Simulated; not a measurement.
# ZrSiRu: a short molecular-dynamics run

Aim: set ZrSiRu (a database structure, 9 atoms, not relaxed) in motion for 40 steps of 3 fs under a Langevin thermostat at 900 K, and see how temperature, energy and positions respond.

Method: DFT PBE, plane waves, PAW, scalar-relativistic, no spin polarisation.

### 1 The starting structure

The cell holds 9 atoms (Ru3Si3Zr3): a = 6.634 Å, b = 6.634 Å, c = 3.645 Å, α = 90.00°, β = 90.00°, γ = 60.00°.

Structure file:

```xyz
9
Lattice="3.3172 5.7456 0.0000 -3.3172 5.7456 0.0000 0.0000 0.0000 3.6446" Properties=species:S:1:pos:R:3 pbc="T T T"
Ru   -1.6719    5.7456    0.0000
Ru    2.4945    4.3207    0.0000
Ru   -0.8227    1.4249    0.0000
Zr    0.5308    5.7456    1.8223
Zr    1.3932    2.4131    1.8223
Zr   -1.9240    3.3324    1.8223
Si    0.0000    0.0000    1.8223
Si   -0.0003    3.8306    0.0000
Si    0.0003    7.6606    0.0000
```

### 2 The run

input.yaml reads:

```yaml
crystal:
  lattice:
    - [3.31720989, 5.74557606, 0.0]
    - [-3.31721, 5.74557613, 0.0]
    - [0.0, 0.0, 3.644574]
  atoms:
    - { symbol: Ru, position: [0.248, 0.752, 0.0] }
    - { symbol: Ru, position: [0.752, 0.0, 0.0] }
    - { symbol: Ru, position: [0.0, 0.248, 0.0] }
    - { symbol: Zr, position: [0.58, 0.42, 0.5] }
    - { symbol: Zr, position: [0.42, 0.0, 0.5] }
    - { symbol: Zr, position: [0.0, 0.58, 0.5] }
    - { symbol: Si, position: [0.0, 0.0, 0.5] }
    - { symbol: Si, position: [0.3333, 0.3334, 0.0] }
    - { symbol: Si, position: [0.6667, 0.6666, 0.0] }
kpoints:
  mp_grid: { grid: [3, 3, 4] }
magnetization:
  spin_polarized: false
scf:
  occupations: { method: gaussian, width: 0.1 }
hamiltonian:
  pseudopotentials: { kind: paw }
  xc: pbe
basis:
  ecutwfc: 420
md:
  timestep: 3.0
  n_steps: 40
  ensemble: nvt_langevin
  temperature: 900.0
  initial_velocities: maxwell_boltzmann
  seed: 887932
```

Command:

```console
$ dft run input.yaml --threads 2 --pin off --max-ram 2560MiB --backend cpu --events-out ev --progress --plain --runs-dir out
```

What it wrote:

```text
Warning: md: disabling space-group detection — thermal motion breaks the input geometry's symmetry, so no spatial operation reduces the k-mesh or symmetrises the density; time reversal is kept, so that k and −k are solved as one point where they differ and the mesh holds both, and exact exchange and, on two spinor components, a DFT+U term hold to it where the run has them: on two components no moment then forms, and a state that bears one, which a typed moment (crystal.atoms[].spin; refused beside efield: under a hybrid functional) reaches, can lie lower, under hf by electronvolts; crystal.symmetry.detect: false (a key that needs symmetry detection or time reversal refuses this as the deck is read) with time_reversal: false beside it drops time reversal too
Warning: RAYON_NUM_THREADS=2 ignored (pool sized by the plan → 2); use --threads N
Engine: dft, aarch64-unknown-linux-gnu
Pseudopotentials: kind: paw
Pseudopotential: Ru, paw, valence charge 16, recommended cutoff 420 eV (normal), Ru.paw
Pseudopotential: Zr, paw, valence charge 12, recommended cutoff 420 eV (normal), Zr.paw
Pseudopotential: Si, paw, valence charge 4, recommended cutoff 420 eV (normal), Si.paw
Functional definition: PBE
  parameter kappa = 0.804
  parameter beta = 0.06672455060314922
  exchange = pbe_x(kappa = kappa, mu = beta*pi^2/3)
  correlation = pbe_c(beta = beta)
Crystal: 9 atoms, lattice volume = 138.926 Å³
Basis set: ecut = 420 eV, 2701 PW (Γ), exchange–correlation on 90×90×50 points (8 copies of the dense FFT grid, shifted against one another)
Bands: 58, of which v1, the nominal top of the filled ones, is band 48 counted from 1 (47 counted from 0)
Symmetry: 1 space group operations
k-points: 19 of 36 (time reversal used)
Non-local potential: Ru, projectors of the file, l = 0: 3, l = 1: 2, l = 2: 2, l = 3: 1
Non-local potential: Zr, projectors of the file, l = 0: 3, l = 1: 2, l = 2: 2, l = 3: 2
Non-local potential: Si, projectors of the file, l = 0: 2, l = 1: 2, l = 2: 2
PAW form: soft (Blöchl's): semilocal exchange-correlation on the pseudo side does not see the compensation charge
PAW one-centre angular grid: Ru, 590 points (default); XC on 64 Gauss nodes
PAW one-centre angular grid: Zr, 590 points (default); XC on 64 Gauss nodes
PAW one-centre angular grid: Si, 110 points (default); XC on 64 Gauss nodes
Initial density: superposition of atomic densities (neutral atoms: chi_scale 0, normalization atom), corrected by the library's trained network
Initial wavefunctions: pseudopotential atomic-orbital guess
Functional: x = pbe(κ = 0.804, μ = 0.2195149727645171), c = pbe(β = 0.06672455060314922)
SCF iter   1: F=—  HF=-32103.470231 eV  |F-HF|=—  |Δ(HF+E_count)|=         —  Δρ=6.23e-3  dr2=4.94e-2  ethr=1.77e-3  ⟨swp⟩=6.1  Hψ=3788  notcnv=0
preconditioner: auto → Resta (q_TF=auto, 2.565 Å⁻¹)  ε∞=18.0  [insulator: Δε(μ)=0.387 eV  Ē_g=5.294 eV  σ=0.100 eV  W_gap=0.59  n_scr=44 (ndim 8)  ℏωp=21.8 eV  f_vac=0.000  D(μ)=5.86/eV (n_scr^D=44)  ε∞_Penn≈18.0]
SCF iter   2: F=—  HF=-32103.465970 eV  |F-HF|=—  |Δ(HF+E_count)|=   4.26e-3  Δρ=3.07e-3  dr2=1.19e-2  ethr=5.15e-5  ⟨swp⟩=1.7  Hψ=1313  notcnv=0
SCF iter   3: F=—  HF=-32103.463587 eV  |F-HF|=—  |Δ(HF+E_count)|=   2.38e-3  Δρ=5.43e-4  dr2=6.01e-4  ethr=1.24e-5  ⟨swp⟩=2.3  Hψ=1578  notcnv=0
SCF iter   4: F=—  HF=-32103.463476 eV  |F-HF|=—  |Δ(HF+E_count)|=   1.11e-4  Δρ=1.29e-4  dr2=3.01e-5  ethr=6.26e-7  ⟨swp⟩=2.1  Hψ=1695  notcnv=0
SCF iter   5: F=—  HF=-32103.463524 eV  |F-HF|=—  |Δ(HF+E_count)|=   4.76e-5  Δρ=3.11e-5  dr2=1.09e-6  ethr=3.14e-8  ⟨swp⟩=2.0  Hψ=1808  notcnv=0
SCF iter   6: F=—  HF=-32103.463528 eV  |F-HF|=—  |Δ(HF+E_count)|=   4.46e-6  Δρ=4.34e-6  dr2=1.67e-8  ethr=1.13e-9  ⟨swp⟩=2.0  Hψ=1501  notcnv=0
SCF iter   7: F=-32103.463528 eV  HF=-32103.463528 eV  |F-HF|=1.64e-9  |Δ(HF+E_count)|=  7.06e-10  Δρ=1.08e-6  dr2=2.22e-9  ethr=9.37e-12  ⟨swp⟩=4.0  Hψ=3770  notcnv=0
SCF 1 converged in 7 iterations: F = -32103.463528 eV  dr2 = 2.22e-9
md step     0: t =     0.00 fs  T =   800.0 K  F+E_penalty+E_count = -32103.46352844 eV  E_kin = 0.930672 eV  (7 SCF iters)
[... 12 lines left out ...]
md step     1: t =     3.00 fs  T =   710.1 K  F+E_penalty+E_count = -32103.45813839 eV  E_kin = 0.826034 eV  (7 SCF iters)
[... 10 lines left out ...]
md step     2: t =     6.00 fs  T =   800.2 K  F+E_penalty+E_count = -32103.42078731 eV  E_kin = 0.930882 eV  (7 SCF iters)
[... 1 line left out ...]
md step     3: t =     9.00 fs  T =   810.1 K  F+E_penalty+E_count = -32103.35864600 eV  E_kin = 0.942374 eV  (7 SCF iters)
md step     4: t =    12.00 fs  T =   751.0 K  F+E_penalty+E_count = -32103.27752233 eV  E_kin = 0.873720 eV  (7 SCF iters)
md step     5: t =    15.00 fs  T =   710.9 K  F+E_penalty+E_count = -32103.18071403 eV  E_kin = 0.827025 eV  (6 SCF iters)
md step     6: t =    18.00 fs  T =   711.5 K  F+E_penalty+E_count = -32103.08297208 eV  E_kin = 0.827746 eV  (6 SCF iters)
md step     7: t =    21.00 fs  T =   621.6 K  F+E_penalty+E_count = -32102.99590632 eV  E_kin = 0.723097 eV  (5 SCF iters)
md step     8: t =    24.00 fs  T =   578.0 K  F+E_penalty+E_count = -32102.91462696 eV  E_kin = 0.672379 eV  (5 SCF iters)
md step     9: t =    27.00 fs  T =   481.1 K  F+E_penalty+E_count = -32102.84064005 eV  E_kin = 0.559712 eV  (5 SCF iters)
md step    10: t =    30.00 fs  T =   609.6 K  F+E_penalty+E_count = -32102.77303960 eV  E_kin = 0.709190 eV  (7 SCF iters)
md step    11: t =    33.00 fs  T =   511.5 K  F+E_penalty+E_count = -32102.70402617 eV  E_kin = 0.595073 eV  (6 SCF iters)
md step    12: t =    36.00 fs  T =   453.0 K  F+E_penalty+E_count = -32102.64252233 eV  E_kin = 0.527043 eV  (6 SCF iters)
md step    13: t =    39.00 fs  T =   462.9 K  F+E_penalty+E_count = -32102.58697321 eV  E_kin = 0.538475 eV  (6 SCF iters)
md step    14: t =    42.00 fs  T =   393.6 K  F+E_penalty+E_count = -32102.52652403 eV  E_kin = 0.457859 eV  (6 SCF iters)
md step    15: t =    45.00 fs  T =   363.0 K  F+E_penalty+E_count = -32102.47344954 eV  E_kin = 0.422270 eV  (6 SCF iters)
md step    16: t =    48.00 fs  T =   447.5 K  F+E_penalty+E_count = -32102.43737082 eV  E_kin = 0.520618 eV  (6 SCF iters)
md step    17: t =    51.00 fs  T =   482.1 K  F+E_penalty+E_count = -32102.42707085 eV  E_kin = 0.560836 eV  (5 SCF iters)
md step    18: t =    54.00 fs  T =   497.9 K  F+E_penalty+E_count = -32102.42615940 eV  E_kin = 0.579247 eV  (5 SCF iters)
md step    19: t =    57.00 fs  T =   495.7 K  F+E_penalty+E_count = -32102.41432347 eV  E_kin = 0.576688 eV  (5 SCF iters)
md step    20: t =    60.00 fs  T =   517.3 K  F+E_penalty+E_count = -32102.40166296 eV  E_kin = 0.601822 eV  (7 SCF iters)
md step    21: t =    63.00 fs  T =   519.9 K  F+E_penalty+E_count = -32102.39691741 eV  E_kin = 0.604818 eV  (6 SCF iters)
md step    22: t =    66.00 fs  T =   630.4 K  F+E_penalty+E_count = -32102.41270656 eV  E_kin = 0.733386 eV  (6 SCF iters)
md step    23: t =    69.00 fs  T =   633.5 K  F+E_penalty+E_count = -32102.45077630 eV  E_kin = 0.736991 eV  (6 SCF iters)
md step    24: t =    72.00 fs  T =   563.3 K  F+E_penalty+E_count = -32102.49679576 eV  E_kin = 0.655280 eV  (6 SCF iters)
md step    25: t =    75.00 fs  T =   660.5 K  F+E_penalty+E_count = -32102.55984448 eV  E_kin = 0.768382 eV  (6 SCF iters)
md step    26: t =    78.00 fs  T =   755.4 K  F+E_penalty+E_count = -32102.64150567 eV  E_kin = 0.878844 eV  (6 SCF iters)
md step    27: t =    81.00 fs  T =   743.8 K  F+E_penalty+E_count = -32102.71220761 eV  E_kin = 0.865277 eV  (6 SCF iters)
md step    28: t =    84.00 fs  T =   864.4 K  F+E_penalty+E_count = -32102.75271130 eV  E_kin = 1.005644 eV  (6 SCF iters)
md step    29: t =    87.00 fs  T =   775.6 K  F+E_penalty+E_count = -32102.77749979 eV  E_kin = 0.902266 eV  (6 SCF iters)
md step    30: t =    90.00 fs  T =   657.6 K  F+E_penalty+E_count = -32102.79081337 eV  E_kin = 0.765044 eV  (7 SCF iters)
md step    31: t =    93.00 fs  T =   689.5 K  F+E_penalty+E_count = -32102.79879674 eV  E_kin = 0.802102 eV  (6 SCF iters)
md step    32: t =    96.00 fs  T =   666.2 K  F+E_penalty+E_count = -32102.79894832 eV  E_kin = 0.775047 eV  (6 SCF iters)
md step    33: t =    99.00 fs  T =   566.5 K  F+E_penalty+E_count = -32102.78268583 eV  E_kin = 0.658999 eV  (6 SCF iters)
md step    34: t =   102.00 fs  T =   491.1 K  F+E_penalty+E_count = -32102.76272947 eV  E_kin = 0.571279 eV  (6 SCF iters)
md step    35: t =   105.00 fs  T =   461.5 K  F+E_penalty+E_count = -32102.75555636 eV  E_kin = 0.536922 eV  (6 SCF iters)
md step    36: t =   108.00 fs  T =   451.2 K  F+E_penalty+E_count = -32102.75363193 eV  E_kin = 0.524883 eV  (6 SCF iters)
md step    37: t =   111.00 fs  T =   531.1 K  F+E_penalty+E_count = -32102.75126316 eV  E_kin = 0.617793 eV  (6 SCF iters)
md step    38: t =   114.00 fs  T =   621.7 K  F+E_penalty+E_count = -32102.74529611 eV  E_kin = 0.723231 eV  (5 SCF iters)
md step    39: t =   117.00 fs  T =   649.7 K  F+E_penalty+E_count = -32102.73202256 eV  E_kin = 0.755782 eV  (5 SCF iters)
[... 10 lines left out ...]
md step    40: t =   120.00 fs  T =   606.6 K  F+E_penalty+E_count = -32102.72814775 eV  E_kin = 0.705639 eV  (7 SCF iters)
SCF converged after 7 iterations
Free energy (F): -32102.728148 eV
Harris-Foulkes:  -32102.728148 eV  (|F-HF|=1.64e-9)
Internal energy: -32102.711668 eV  (E = F + TS)
E sigma→0 (E₀):  -32102.719908 eV
Entropy (-TS):   -0.016479 eV (-1.831 meV/atom)
Fermi energy:    17.259409 eV
--- Per-component energies (eV) ---
  E_band       = -492.880031
  E_kinetic    = 2690.003106
  E_local      = -7072.334628  (includes V_loc(G=0)·N_el)
  E_nonlocal   = 1345.833983
  E_hartree    = 2453.493273
  E_xc         = -1235.319067
  E_vxc        = -1448.198760  (∫ρ·V_xc dr)
  E_paw        = -20783.824368  (= ΣΔE_a)
  E_vpaw       = -915.170936  (= ΣTr[D̂ρ^β])
  E_aug_tail   = -0.000427  (compensation charges beyond the density's cutoff)
  E_ewald      = -9500.563541
  E_smearing   = -0.016479  (= −TS)
  E_closure    = 0.000000  (closes the sum)
  Σ components = -32102.728148   (vs F -32102.728148, Δ=0.00e0)
--- Forces (eV/Å), atoms counted from 1 ---
  atom   1  Ru     0.84496234    -0.05643401     0.67616237
  atom   2  Ru     0.19174413     3.02517394    -0.19854036
  atom   3  Ru     0.06839724    -0.76829542    -0.56469375
  atom   4  Zr    -0.96330160     0.39413702     0.10780480
  atom   5  Zr     0.60452092    -1.12110394     0.49181863
  atom   6  Zr    -1.05288366    -1.09062935     1.62430760
  atom   7  Si     0.41458771    -0.05633986     0.33387069
  atom   8  Si    -0.16583128    -0.01103339    -1.95247302
  atom   9  Si     0.05781321    -0.31549176    -0.51822364
  max |Σ_I F_I| component: 3.33e-5 eV/Å
--- MD trajectory: 40 steps, t = 0.0 → 120.0 fs ---
  final state: T = 606.6 K   F+E_penalty+E_count = -32102.72814775 eV   E_kin = 0.705639 eV
```

It took 3.7 min on 2 threads of Arm Neoverse V2, shared host; peak memory 0.53 GiB.

### 3 What the atoms did

One step in 2; energies are changes from step 0; msd is the mean square displacement from the start, the centre of mass held:

```tsv
time (fs)	T (K)	potential energy change (meV/atom)	msd Zr (Å²)	msd Ru (Å²)	msd Si (Å²)
0.0	800	0.0	0.000	0.000	0.000
6.0	800	4.7	0.001	0.001	0.002
12.0	751	20.7	0.004	0.003	0.004
18.0	712	42.3	0.008	0.007	0.007
24.0	578	61.0	0.013	0.012	0.009
30.0	610	76.7	0.016	0.017	0.011
36.0	453	91.2	0.020	0.024	0.012
42.0	394	104.1	0.023	0.028	0.013
48.0	448	114.0	0.025	0.031	0.012
54.0	498	115.3	0.028	0.032	0.011
60.0	517	118.0	0.031	0.031	0.009
66.0	630	116.8	0.032	0.029	0.009
72.0	563	107.4	0.031	0.027	0.008
78.0	755	91.3	0.027	0.023	0.007
84.0	864	79.0	0.024	0.019	0.005
90.0	658	74.7	0.023	0.018	0.004
96.0	666	73.8	0.021	0.017	0.004
102.0	491	77.9	0.021	0.017	0.005
108.0	451	78.9	0.020	0.017	0.005
114.0	622	79.8	0.019	0.017	0.008
120.0	607	81.7	0.017	0.016	0.013
```

time (fs), T (K) and a bar:
```
      0.0        800 ##########################
      6.0        800 ##########################
      9.0        810 ###########################
     15.0        711 ####################
     21.0        622 ###############
     27.0        481 ######
     30.0        610 ##############
     36.0        453 ####
     42.0        394 
     48.0        448 ###
     51.0        482 ######
     57.0        496 #######
     63.0        520 ########
     69.0        634 ###############
     72.0        563 ###########
     78.0        755 #######################
     84.0        864 ##############################
     90.0        658 #################
     93.0        689 ###################
     99.0        566 ###########
    105.0        462 ####
    111.0        531 #########
    114.0        622 ###############
    120.0        607 ##############
```

### 4 Positions and forces

Extended XYZ, with forces in eV/Å:

```xyz
9
Lattice="3.317 5.746 0.000 -3.317 5.746 0.000 0.000 0.000 3.645" Properties=species:S:1:pos:R:3:forces:R:3 pbc="T T T" time_fs=15.0 T=711 dE=0.2828
Ru   -1.677    5.792   -0.039   -0.120   -0.359    0.950
Ru    2.516    4.380    0.047   -0.134   -0.477    0.105
Ru   -0.864    1.378   -0.023    0.499    0.986    0.771
Zr    0.528    5.786    1.846    0.666   -0.252   -0.290
Zr    1.421    2.301    1.856   -0.802    1.506   -0.308
Zr   -1.950    3.347    1.803    0.253    0.536    0.264
Si    0.024    0.042    1.912   -0.720   -0.862   -1.595
Si    0.003    3.861   -0.030    0.226   -0.530    0.437
Si   -0.002    7.736    0.035    0.132   -0.548   -0.334
9
Lattice="3.317 5.746 0.000 -3.317 5.746 0.000 0.000 0.000 3.645" Properties=species:S:1:pos:R:3:forces:R:3 pbc="T T T" time_fs=30.0 T=610 dE=0.6905
Ru   -1.665    5.836   -0.073   -0.565   -0.948    0.998
Ru    2.503    4.421    0.107   -0.044   -1.453   -0.657
Ru   -0.904    1.324   -0.045    0.700    2.329    0.871
Zr    0.541    5.808    1.850    0.113   -0.175   -0.126
Zr    1.422    2.242    1.909   -1.116    1.855   -0.492
Zr   -1.964    3.385    1.783    0.748    0.450    0.910
Si   -0.034    0.019    1.871   -0.015   -0.579   -0.761
Si    0.045    3.846   -0.031   -0.288   -0.374    0.541
Si   -0.028    7.802    0.119    0.466   -1.106   -1.284
9
Lattice="3.317 5.746 0.000 -3.317 5.746 0.000 0.000 0.000 3.645" Properties=species:S:1:pos:R:3:forces:R:3 pbc="T T T" time_fs=45.0 T=363 dE=0.9901
Ru   -1.664    5.864   -0.098   -0.849   -1.354    0.933
Ru    2.485    4.427    0.152    0.005   -2.294   -1.861
Ru   -0.933    1.286   -0.057    1.026    3.142    0.460
Zr    0.567    5.821    1.849   -0.673   -0.472    0.069
Zr    1.420    2.241    1.973   -0.828    1.639   -1.273
Zr   -1.920    3.445    1.789   -0.129    0.001    0.859
Si   -0.092    0.022    1.781    1.149   -0.130    1.089
Si    0.037    3.804    0.006   -0.038    0.197    0.348
Si   -0.002    7.803    0.107    0.336   -0.730   -0.622
9
Lattice="3.317 5.746 0.000 -3.317 5.746 0.000 0.000 0.000 3.645" Properties=species:S:1:pos:R:3:forces:R:3 pbc="T T T" time_fs=60.0 T=517 dE=1.0619
Ru   -1.697    5.897   -0.103   -0.299   -1.856    1.287
Ru    2.468    4.391    0.150    0.392   -1.058   -1.201
Ru   -0.946    1.302   -0.039    1.140    2.637    0.588
Zr    0.597    5.818    1.870   -0.832   -0.684    0.122
Zr    1.427    2.283    2.034   -0.698    1.733   -1.825
Zr   -1.855    3.494    1.783   -1.806   -0.581    1.351
Si   -0.056    0.064    1.808    0.527   -0.833    0.197
Si   -0.007    3.765    0.088    0.948    0.755   -0.473
Si   -0.005    7.766    0.107    0.629   -0.114   -0.046
9
Lattice="3.317 5.746 0.000 -3.317 5.746 0.000 0.000 0.000 3.645" Properties=species:S:1:pos:R:3:forces:R:3 pbc="T T T" time_fs=75.0 T=660 dE=0.9037
Ru   -1.727    5.903   -0.073    0.563   -1.491    1.451
Ru    2.479    4.361    0.121    0.553    0.196   -0.377
Ru   -0.937    1.341   -0.002    1.296    2.002    0.689
Zr    0.611    5.812    1.905   -0.745   -0.356    0.042
Zr    1.450    2.384    2.064   -0.506    0.768   -1.802
Zr   -1.814    3.542    1.807   -2.228   -0.862    1.342
Si   -0.024    0.101    1.875    0.067   -0.876   -0.894
Si    0.006    3.796    0.097    0.856    0.735   -0.267
Si    0.036    7.764    0.145    0.144   -0.117   -0.184
9
Lattice="3.317 5.746 0.000 -3.317 5.746 0.000 0.000 0.000 3.645" Properties=species:S:1:pos:R:3:forces:R:3 pbc="T T T" time_fs=90.0 T=658 dE=0.6727
Ru   -1.741    5.886   -0.036    0.977   -0.973    1.290
Ru    2.472    4.309    0.113    1.035    1.820   -0.025
Ru   -0.898    1.425    0.075    1.409    0.606    0.048
Zr    0.629    5.817    1.963   -0.747    0.227   -0.417
Zr    1.444    2.483    2.065   -0.174   -0.648   -1.746
Zr   -1.822    3.561    1.844   -1.293   -0.928    0.855
Si    0.003    0.096    1.900   -0.216   -0.151   -0.660
Si    0.058    3.873    0.077   -0.469    0.330    0.677
Si    0.079    7.765    0.144   -0.523   -0.284   -0.022
9
Lattice="3.317 5.746 0.000 -3.317 5.746 0.000 0.000 0.000 3.645" Properties=species:S:1:pos:R:3:forces:R:3 pbc="T T T" time_fs=105.0 T=462 dE=0.7080
Ru   -1.755    5.860   -0.009    1.300   -0.318    1.017
Ru    2.498    4.278    0.114    0.870    2.981   -0.020
Ru   -0.854    1.500    0.137    0.831   -0.157   -0.427
Zr    0.641    5.842    2.002   -0.880    0.561   -0.485
Zr    1.408    2.538    2.039    0.100   -1.371   -1.041
Zr   -1.838    3.597    1.853   -0.631   -1.132    1.071
Si   -0.004    0.113    1.902   -0.135    0.111   -0.186
Si    0.116    3.932    0.148   -1.367    0.111    0.045
Si    0.053    7.793    0.147   -0.087   -0.786    0.026
9
Lattice="3.317 5.746 0.000 -3.317 5.746 0.000 0.000 0.000 3.645" Properties=species:S:1:pos:R:3:forces:R:3 pbc="T T T" time_fs=120.0 T=607 dE=0.7354
Ru   -1.745    5.848    0.025    0.845   -0.056    0.676
Ru    2.512    4.270    0.135    0.192    3.025   -0.199
Ru   -0.810    1.559    0.163    0.068   -0.768   -0.565
Zr    0.647    5.857    2.024   -0.963    0.394    0.108
Zr    1.345    2.539    1.997    0.605   -1.121    0.492
Zr   -1.863    3.589    1.880   -1.053   -1.091    1.624
Si   -0.037    0.115    1.897    0.415   -0.056    0.334
Si    0.048    3.984    0.287   -0.166   -0.011   -1.952
Si    0.013    7.755    0.211    0.058   -0.315   -0.518
```

### 5 What came out

| quantity | value |
| --- | --- |
| length | 40 steps of 3 fs |
| temperature, first and last step | 800 and 607 K |
| temperature, second half | mean 622 K, from 451 to 864 K |
| potential energy, second half | +89 meV/atom from the start |
| mean square displacement, second half | Zr 0.024, Ru 0.021, Si 0.007 Å² |

Against a set 900 K the second half averages 622 K with a spread of 105 K (in equilibrium 9 atoms would scatter by about 245 K, over a far longer run); 89 meV/atom has gone into potential energy, and a thermostat that acts over some 100 fs has not made it up in 120 fs. The farthest move is 0.24 Å, and the typical spacing of atoms 2.5 Å: no atom has changed site so far. Averages from a run of 120 fs with 9 atoms are rough.
